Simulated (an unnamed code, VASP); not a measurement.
**One calculation of AgCl, two programs**

The input INCAR:

```
PREC = Accurate
ENCUT = 520
EDIFF = 1E-6
ISMEAR = 0
SIGMA = 0.02
LREAL = False
LASPH = True
NELM = 100
ALGO = Fast
ISIF = 2
LWAVE = False
LCHARG = True
GGA = PS
LELF = True
LVHAR = True
NBANDS = 16
```

Contents of KPOINTS:

```
regular mesh
0
Gamma
  8 8 8
```

The input POSCAR:

```
AgCl
1.0
    0.0000000000      2.7647196240      2.7647196240
    2.7647196240      0.0000000000      2.7647196240
    2.7647196240      2.7647196240      0.0000000000
Ag Cl
1 1
Direct
    0.5000000000      0.5000000000      0.5000000000
    0.0000000000      0.0000000000      0.0000000000
```

Input for the unnamed code:

```yaml
crystal:
  lattice:
    - [0.0, 2.764719624, 2.764719624]
    - [2.764719624, 0.0, 2.764719624]
    - [2.764719624, 2.764719624, 0.0]
  atoms:
    - { symbol: Ag, position: [0.5, 0.5, 0.5] }
    - { symbol: Cl, position: [0.0, 0.0, 0.0] }
basis:
  ecutwfc: 420
kpoints:
  mp_grid: { grid: [8, 8, 8] }
hamiltonian:
  xc: pbesol
scf:
  occupations: { method: gaussian, width: 0.02 }
output:
  forces: true
  stress: true
  eigenvalues: true
```

Alike in both runs: task single point; functional PBEsol; k mesh 8 × 8 × 8; occupations gaussian, width 0.02 eV; no spin polarisation.

|  | VASP | unnamed code |
| --- | --- | --- |
| version | VASP 6.6.1 | unnamed code |
| potentials or method | VASP PAW PBE potentials, release 64 (Ag, Cl) | scalar-relativistic, plane waves, PAW |
| plane-wave cutoff (eV) | 520 | 420 |
| valence electrons in the cell | 18 | 26 |

```tsv
	VASP	unnamed code	unnamed code less VASP
gap on the k mesh at the Fermi level (eV)	0.73	0.73	+0.002
least direct gap on the mesh (eV)	3.07	3.07	+0.002
pressure (GPa)	-2.4	-2.2	+0.10
```

The functional is the same, so the differences come from potentials, cutoffs and numerics. The two sets of potentials don't hold the same shells in valence.

Caveats: the PAW data sets were made with another functional, which shifts forces and pressure a little (VASP). A k mesh can miss the band edges.
